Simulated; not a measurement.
# AgBiTeSe (P1): convergence with k mesh

Aim: find how far k mesh must go before the results for AgBiTeSe settle, at PBE. This setting moves, with any that are tied to it; all else stays.

Program: an electronic-structure code. These are calculated values, not measurements. Logs are shortened: lines on timing, memory, paths and dates and some standing lists are left out, and cuts for length are marked.

### 1 The cell of the first run

The typed cell holds 4 atoms: a = 4.202 Å, b = 4.202 Å, c = 6.292 Å, α = 90.00°, β = 90.00°, γ = 90.00°.

The cell comes from a database or a generator and needn't be the stable form of this composition.

The cell isn't the ideal one: atoms moved at random, drawn with an rms of 0.05 Å.

### 2 With k mesh 2 × 2 × 2

The input, input.yaml:

```yaml
crystal:
  lattice:
    - [4.202193, 0.0, 0.0]
    - [0.0, 4.202193, 0.0]
    - [0.0, 0.0, 6.29225]
  atoms:
    - { symbol: Bi, position: [0.498689, 0.49603, 0.496491] }
    - { symbol: Te, position: [0.495161, 0.509969, -0.008271] }
    - { symbol: Ag, position: [-0.007458, 0.001722, -0.00167] }
    - { symbol: Se, position: [-0.001222, -0.001875, 0.500364] }
hamiltonian:
  xc: pbe
  pseudopotentials: { kind: nc, accuracy: standard }
kpoints:
  mp_grid: { grid: [2, 2, 2] }
scf:
  occupations: { method: gaussian, width: 0.05 }
output:
  forces: true
  stress: true
  eigenvalues: true
```

Potentials or basis: PseudoDojo standard (PBE files).

The run is started by

```console
$ dft run input.yaml --threads 2 --pin off --max-ram 5632MiB --backend cpu --events-out ev --progress --plain --runs-dir out
```

Output:

```text
Warning: RAYON_NUM_THREADS=2 ignored (pool sized by the plan → 2); use --threads N
Engine: dft, x86_64-unknown-linux-gnu
Pseudopotentials: kind: nc
Pseudopotential: Bi, nc, valence charge 15, recommended cutoff 897.975746 eV (normal), Bi.nc.paw (PseudoDojo's, or run here from an input of PseudoDojo's; its table is named by hamiltonian.pseudopotentials.accuracy)
Pseudopotential: Te, nc, valence charge 16, recommended cutoff 1120 eV (normal), Te.nc.paw (PseudoDojo's, or run here from an input of PseudoDojo's; its table is named by hamiltonian.pseudopotentials.accuracy)
Pseudopotential: Ag, nc, valence charge 19, recommended cutoff 1115.666836 eV (normal), Ag.nc.paw (PseudoDojo's, or run here from an input of PseudoDojo's; its table is named by hamiltonian.pseudopotentials.accuracy)
Pseudopotential: Se, nc, valence charge 16, recommended cutoff 1170.089609 eV (normal), Se.nc.paw (PseudoDojo's, or run here from an input of PseudoDojo's; its table is named by hamiltonian.pseudopotentials.accuracy)
Functional definition: PBE
  parameter kappa = 0.804
  parameter beta = 0.06672455060314922
  exchange = pbe_x(kappa = kappa, mu = beta*pi^2/3)
  correlation = pbe_c(beta = beta)
Crystal: 4 atoms, lattice volume = 111.111 Å³
Basis set: ecut = 1170.089609 eV, 10111 PW (Γ), exchange–correlation on 96×96×144 points (8 copies of the dense FFT grid, shifted against one another)
Bands: 40, of which v1, the nominal top of the filled ones, is band 33 counted from 1 (32 counted from 0)
Symmetry: 1 space group operations
Space group: P1 (ITA 1), of the structure as read, at distance tolerance 4.8e-5 Å
k-points: 8
Non-local potential: Bi, projectors of the file, l = 0: 3, l = 1: 2, l = 2: 2, l = 3: 1
Non-local potential: Te, projectors of the file, l = 0: 3, l = 1: 2, l = 2: 2, l = 3: 2
Non-local potential: Ag, projectors of the file, l = 0: 2, l = 1: 2, l = 2: 2
[... 28 lines left out ...]
  E_band       = -1038.043161
  E_kinetic    = 6194.441830
  E_local      = -9560.837075  (includes V_loc(G=0)·N_el)
  E_nonlocal   = -2719.549552
  E_hartree    = 3393.735398
  E_xc         = -2539.839486
  E_vxc        = -1739.560611  (∫ρ·V_xc dr)
  E_ewald      = -7361.328411
  E_smearing   = -0.014082  (= −TS)
  E_closure    = 0.000000  (closes the sum)
  Σ components = -12593.391377   (vs F -12593.391377, Δ=0.00e0)
--- Forces (eV/Å), atoms counted from 1 ---
  atom   1  Bi    -0.02867425    -0.11319402     0.03238555
  atom   2  Te    -0.06599809     0.01949281    -0.69706643
  atom   3  Ag     0.01319481     0.10404680     0.07438521
  atom   4  Se     0.08146846    -0.01028610     0.59023324
  max |Σ_I F_I| component: 6.24e-5 eV/Å
--- Stress (GPa, compression-positive) ---
        3.334316      -0.004907       0.096494
       -0.004907       3.543821      -0.055459
        0.096494      -0.055459       0.611889
  P = ⅓ Tr σ = 2.4967 GPa (24.967 kbar)
--- Band table (eV; the first three rows and the last of 8) ---
  k-point 0: bands = ["-81.5912", "-45.1289", "-45.1275", "-44.9633", "-36.5471", "-36.5436", "-36.5409", "-36.5363", "-36.5321", "-26.4794", "-26.4757", "-26.4259", "-26.4252", "-26.4183", "-12.6492", "-12.6145", "-12.6102", "-12.6013", "-12.5820", "-3.2938", "-0.9318", "1.7548", "5.3327", "5.7957", "5.8964", "6.2243", "6.2252", "6.3852", "7.2199", "7.2201", "9.2151", "9.2172", "9.3991", "11.1724", "14.3623", "14.5541", "14.6949", "14.6971", "17.2855", "17.2903"]
  k-point 1: bands = ["-81.5912", "-45.1289", "-45.1275", "-44.9633", "-36.5471", "-36.5436", "-36.5409", "-36.5363", "-36.5321", "-26.4794", "-26.4757", "-26.4259", "-26.4252", "-26.4181", "-12.6491", "-12.6147", "-12.6104", "-12.6013", "-12.5820", "-3.1394", "-1.2124", "1.4098", "5.7091", "5.7970", "5.8965", "6.1355", "6.1368", "7.5370", "7.5386", "8.2333", "8.6531", "8.9013", "8.9051", "10.5640", "13.6070", "14.4768", "14.4851", "14.6104", "15.9905", "16.0562"]
  k-point 2: bands = ["-81.5912", "-45.1293", "-45.1277", "-44.9633", "-36.5470", "-36.5436", "-36.5408", "-36.5363", "-36.5320", "-26.4778", "-26.4755", "-26.4263", "-26.4252", "-26.4176", "-12.6408", "-12.6179", "-12.6104", "-12.5929", "-12.5864", "-1.9600", "-1.5271", "0.5069", "4.9537", "5.2623", "5.4829", "6.2138", "6.2403", "7.1326", "7.1635", "8.0821", "9.0132", "9.6270", "10.1735", "10.4478", "11.7508", "14.5359", "14.6545", "15.4431", "15.7144", "15.9679"]
  k-point 7: bands = ["-81.5912", "-45.1293", "-45.1279", "-44.9633", "-36.5470", "-36.5436", "-36.5409", "-36.5363", "-36.5319", "-26.4765", "-26.4763", "-26.4263", "-26.4256", "-26.4170", "-12.6318", "-12.6190", "-12.6173", "-12.6088", "-12.5712", "-1.4795", "-0.5740", "-0.1810", "5.2697", "5.2724", "5.9472", "6.2369", "6.3976", "6.3983", "6.4646", "6.9027", "6.9045", "8.0897", "9.5484", "10.8716", "12.4978", "15.3799", "15.3818", "15.6238", "16.3490", "16.3545"]
```

It took 2.6 s on 2 threads of Intel Xeon 6975P-C (Granite Rapids), shared host; peak memory 0.64 GiB.

Results:

| Quantity | Value |
| --- | --- |
| Free energy | -12593.3914 eV |
| Pressure | 2.5 GPa |
| Largest force | 0.700 eV/Å |

### 3 With k mesh 3 × 3 × 2

input.yaml, as its differences from that of step 2:

```diff
@@ -14,3 +14,3 @@
 kpoints:
-  mp_grid: { grid: [2, 2, 2] }
+  mp_grid: { grid: [3, 3, 2] }
 scf:
```

Potentials or basis: PseudoDojo standard (PBE files).

The run is started by

```console
$ dft run input.yaml --threads 2 --pin off --max-ram 5632MiB --backend cpu --events-out ev --progress --plain --runs-dir out
```

It took 4.5 s on 2 threads of Intel Xeon 6975P-C (Granite Rapids), shared host; peak memory 0.62 GiB.

Results:

```yaml
Free_energy: -12594.6465 eV
Pressure: 0.6 GPa
Largest_force: 0.108 eV/Å
Band_gap_on_the_k_mesh: none (metal or under the smearing width)
```

### 4 With k mesh 4 × 4 × 3

input.yaml, as its differences from that of step 3:

```diff
@@ -14,3 +14,3 @@
 kpoints:
-  mp_grid: { grid: [3, 3, 2] }
+  mp_grid: { grid: [4, 4, 3] }
 scf:
```

The run is started by

```console
$ dft run input.yaml --threads 2 --pin off --max-ram 5632MiB --backend cpu --events-out ev --progress --plain --runs-dir out
```

It took 9.7 s on 2 threads of Intel Xeon 6975P-C (Granite Rapids), shared host; peak memory 0.74 GiB.

What came out:

* Free energy: -12595.1744 eV
* Pressure: -0.1 GPa
* Largest force: 0.115 eV/Å
* Band gap on the k mesh: none (metal or under the smearing width)

### 5 With k mesh 5 × 5 × 3

input.yaml, as its differences from that of step 4:

```diff
@@ -14,3 +14,3 @@
 kpoints:
-  mp_grid: { grid: [4, 4, 3] }
+  mp_grid: { grid: [5, 5, 3] }
 scf:
```

The run is started by

```console
$ dft run input.yaml --threads 2 --pin off --max-ram 5632MiB --backend cpu --events-out ev --progress --plain --runs-dir out
```

Wall time 15 s (2 threads of Intel Xeon 6975P-C (Granite Rapids), shared host); peak memory 0.82 GiB.

Results:

| Item | Value |
| --- | --- |
| Free energy | -12595.1251 eV |
| Pressure | -0.1 GPa |
| Largest force | 0.115 eV/Å |
| Band gap on the k mesh | 0.04 eV, direct |

### 6 With k mesh 6 × 6 × 4

input.yaml, as its differences from that of step 5:

```diff
@@ -14,3 +14,3 @@
 kpoints:
-  mp_grid: { grid: [5, 5, 3] }
+  mp_grid: { grid: [6, 6, 4] }
 scf:
```

Potentials or basis: PseudoDojo standard (PBE files).

The run is started by

```console
$ dft run input.yaml --threads 2 --pin off --max-ram 5632MiB --backend cpu --events-out ev --progress --plain --runs-dir out
```

Wall time 28 s (2 threads of Intel Xeon 6975P-C (Granite Rapids), shared host); peak memory 1.1 GiB.

Results (log left out):

- Free energy: -12595.1047 eV
- Pressure: -0.1 GPa
- Largest force: 0.104 eV/Å
- Band gap on the k mesh: none (metal or under the smearing width)

### 7 With k mesh 7 × 7 × 5

input.yaml, as its differences from that of step 6:

```diff
@@ -14,3 +14,3 @@
 kpoints:
-  mp_grid: { grid: [6, 6, 4] }
+  mp_grid: { grid: [7, 7, 5] }
 scf:
```

The run is started by

```console
$ dft run input.yaml --threads 2 --pin off --max-ram 5632MiB --backend cpu --events-out ev --progress --plain --runs-dir out
```

Wall time 45 s (2 threads of Intel Xeon 6975P-C (Granite Rapids), shared host); peak memory 1.5 GiB.

It converged, with:

- Free energy: -12595.0591 eV
- Pressure: 0.1 GPa
- Largest force: 0.080 eV/Å
- Band gap on the k mesh: none (metal or under the smearing width)

### 8 With k mesh 9 × 9 × 6

input.yaml, as its differences from that of step 7:

```diff
@@ -14,3 +14,3 @@
 kpoints:
-  mp_grid: { grid: [7, 7, 5] }
+  mp_grid: { grid: [9, 9, 6] }
 scf:
```

The run is started by

```console
$ dft run input.yaml --threads 2 --pin off --max-ram 5632MiB --backend cpu --events-out ev --progress --plain --runs-dir out
```

Wall time 88 s (2 threads of Intel Xeon 6975P-C (Granite Rapids), shared host); peak memory 2.5 GiB.

It converged, with:

* Free energy: -12595.0991 eV
* Pressure: -0.1 GPa
* Largest force: 0.114 eV/Å
* Band gap on the k mesh: none (metal or under the smearing width)

### 9 With k mesh 10 × 10 × 7

input.yaml, as its differences from that of step 8:

```diff
@@ -14,3 +14,3 @@
 kpoints:
-  mp_grid: { grid: [9, 9, 6] }
+  mp_grid: { grid: [10, 10, 7] }
 scf:
```

Potentials or basis: PseudoDojo standard (PBE files).

The run is started by

```console
$ dft run input.yaml --threads 2 --pin off --max-ram 5632MiB --backend cpu --events-out ev --progress --plain --runs-dir out
```

Wall time 2.1 min (2 threads of Intel Xeon 6975P-C (Granite Rapids), shared host); peak memory 3.3 GiB.

The run converged. Its results:

```yaml
Free_energy: -12595.0985 eV
Pressure: -0.1 GPa
Largest_force: 0.094 eV/Å
Band_gap_on_the_k_mesh: none (metal or under the smearing width)
```

### 10 Result

| k mesh | energy less the tightest run, at zero smearing (meV/atom) | pressure (GPa) | largest force (eV/Å) | SCF cycles | CPU time (s) | peak memory (GiB) |
| --- | --- | --- | --- | --- | --- | --- |
| 2 × 2 × 2 | 428.36 | 2.50 | 0.700 | 11 | 5 | 0.64 |
| 3 × 3 × 2 | 114.24 | 0.59 | 0.108 | 12 | 8.9 | 0.62 |
| 4 × 4 × 3 | -18.64 | -0.13 | 0.115 | 9 | 19 | 0.74 |
| 5 × 5 × 3 | -6.00 | -0.11 | 0.115 | 9 | 29 | 0.82 |
| 6 × 6 × 4 | -1.57 | -0.13 | 0.104 | 10 | 56 | 1.1 |
| 7 × 7 × 5 | 10.48 | 0.06 | 0.080 | 10 | 90 | 1.5 |
| 9 × 9 × 6 | 0.08 | -0.08 | 0.114 | 10 | 170 | 2.5 |
| 10 × 10 × 7 | 0.00 | -0.15 | 0.094 | 9 | 250 | 3.3 |

Against the tightest run, the energy stays within 1 meV/atom from 9 × 9 × 6 on; the pressure stays within 0.1 GPa from 9 × 9 × 6 on. Not settled before the last step: the largest force (to 0.005 eV/Å). Meshes of other sizes hit other points, so gaps and Fermi surfaces needn't settle smoothly. The tightest run that finished is the yardstick and may itself not be fully converged.

Caveats: spin-orbit coupling is left out, which moves the levels of the heavy elements.
